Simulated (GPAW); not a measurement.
Write an ASE script for GPAW 26.7.0 that does the following.

- Task: relaxation of cell and atoms
- Functional: BLYP
- Dispersion: D3(BJ)
- Potentials or basis: PAW data sets generated in the run's folder for this functional
- Cutoff: 600 eV
- Basis: pw
- k mesh: 11 × 11 × 11
- Occupations: fermi-dirac, width 0.05 eV
- Spin: no spin polarisation
- Eigensolver: davidson
- Maxiter: 150
- Optimizer: FIRE
- Fmax: 0.02 eV/Å
- Max steps: 40
- Convergence: density=1e-05 forces=0.0001

Al:

```
Al
1.0
     0.00000    2.02481    2.02481
     2.02481    0.00000    2.02481
     2.02481    2.02481    0.00000
Al
1
Cartesian
  0.0000 0.0000 0.0000
```

These files were run (other wordings do the same):

run.py

```python
from ase import Atoms
from ase.calculators.mixing import SumCalculator
from ase.filters import FrechetCellFilter
from ase.io import write
from ase.optimize import FIRE
from dftd3.ase import DFTD3
from gpaw import GPAW, PW, setup_paths

setup_paths.insert(0, '.')

atoms = Atoms(['Al'],
              cell=[[0.0, 2.024805, 2.024805],
                    [2.024805, 0.0, 2.024805],
                    [2.024805, 2.024805, 0.0]],
              scaled_positions=[[0.0, 0.0, 0.0]],
              pbc=True)

calc = GPAW(mode=PW(600),
            xc='BLYP',
            kpts={'size': (11, 11, 11), 'gamma': True},
            occupations={'name': 'fermi-dirac', 'width': 0.05},
            nbands=7,
            convergence={'density': 1e-05, 'forces': 0.0001},
            eigensolver='davidson',
            maxiter=150,
            txt='gpaw.txt')
atoms.calc = SumCalculator([calc, DFTD3(method='blyp', damping='d3bj')])
opt = FIRE(FrechetCellFilter(atoms), trajectory='relax.traj', logfile='-')
done = opt.run(fmax=0.02, steps=40)
calc.write('gs.gpw')
write('result.traj', atoms)
print('Converged:', done)
print('Cell:', atoms.cell.cellpar().round(4))
print('Volume:', round(atoms.get_volume(), 4))
print(atoms.get_scaled_positions().round(5))
```

Potentials or basis: PAW data sets generated in the run's folder for this functional, pw.

Run with:

```bash
$ gpaw-setup -f BLYP Al
$ OMP_NUM_THREADS=1 python run.py
```

It gave:

The relaxed volume is 15.47 Å³/atom and the relaxed cell is a = 2.797 Å, b = 2.797 Å, c = 2.797 Å, α = 60.00°, β = 60.00°, γ = 60.00°. The space group after relaxing (to 0.05 Å) is Fm-3m (No. 225), the energy gained by relaxing is 17.0 meV/atom and the ionic steps are 8. The pressure after relaxing is 0.2 GPa and the band gap on the k mesh is none (metal or under the smearing width). The dispersion energy per atom is -0.829 eV.

Caveat: the real-space grid changes only in steps as the cell moves; pairwise dispersion overbinds metals, which lowers pressure and volume.

Run time: 29 s on 1 thread of Arm Neoverse V1 (shared host), peak memory 0.17 GiB.
